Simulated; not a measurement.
Computed with DFT PBE, scalar-relativistic, plane waves, PAW. All cells share a 420 eV cutoff and Γ-centred k meshes spaced at most about 0.3 Å⁻¹ (about 0.25 or finer for metals, 2π included). No spin polarisation.

Each guess is relaxed in cell and atoms at zero pressure, on a coarse mesh first where it starts far from rest and then on a converged one. The steps can't lower the symmetry of the start, but it can rise. Energies are static (0 K, no zero-point motion).

This guess for BiTe isn't its lowest structure:

```xyz
2
Lattice="3.6706 0.0000 0.0000 -1.8353 3.1788 0.0000 0.0000 0.0000 5.9296" Properties=species:S:1:pos:R:3 pbc="T T T"
Bi    0.0000    0.0000    5.7468
Te    0.0000    0.0000    2.9953
```

Q: Where does the relaxation end?

A: P6mm at 34.6 Å³/atom → P6/mmm at 32.5 Å³/atom. Conventional cell: a = 3.418 Å, c = 6.426 Å. Around Bi lie 2 Te at 3.21 Å and 6 Bi at 3.42 Å; Te is surrounded by 2 Bi at 3.21 Å and 6 Te at 3.42 Å.

```cif
data_structure
_symmetry_space_group_name_H-M 'P 1'
_symmetry_Int_Tables_number 1
_cell_length_a 3.4184
_cell_length_b 3.4184
_cell_length_c 6.4264
_cell_angle_alpha 90.000
_cell_angle_beta 90.000
_cell_angle_gamma 120.000
_cell_volume 65.03
loop_
_atom_site_label
_atom_site_type_symbol
_atom_site_fract_x
_atom_site_fract_y
_atom_site_fract_z
_atom_site_occupancy
Bi1 Bi 0.00000 0.00000 0.50000 1
Te1 Te 0.00000 0.00000 0.00000 1
```

Q: How far does this end lie above the lowest form of BiTe relaxed in the same way, and what is that form?

A: It lies 296 meV/atom above the lowest of the 8 forms computed, a structure that the Crystallography Open Database (COD) lists. Space group P-3m1 (No. 164), trigonal, a = 4.481 Å, c = 25.073 Å. Bi on its first site has 3 Te at 3.09 Å and 3 Te at 3.30 Å; around Bi on its second site lie 6 Te at 3.11–3.28 Å; around Bi on its third site lie 3 Bi at 3.08 Å and 3 Te at 3.71 Å; Te on its first site has 3 Bi at 3.09 Å; 2 more sites not described. That form has 36.3 Å³/atom and no gap on its mesh, nor has the guess's end. Counting Te atoms around Bi (those within 1.25 times the shortest such distance or 1.15 times the sum of covalent radii; the shortest distance is added where it is long for a bond; a slash parts the counts of unlike sites), the guess's end has Bi 2 and the lowest form has Bi 3 from 3.7 Å/6.

No dispersion correction is applied, so the spacing and binding between layers, chains or molecules are poorly described (P-3m1), and this can change margins and order among such cells. These runs have no spin–orbit coupling, which can matter for Bi and Te. In P6/mmm an odd number of electrons in the primitive cell allows no gap without spin; a larger cell or a magnetic state could open one. Some types were kept out of the candidates beforehand, so the set may lack a known form.
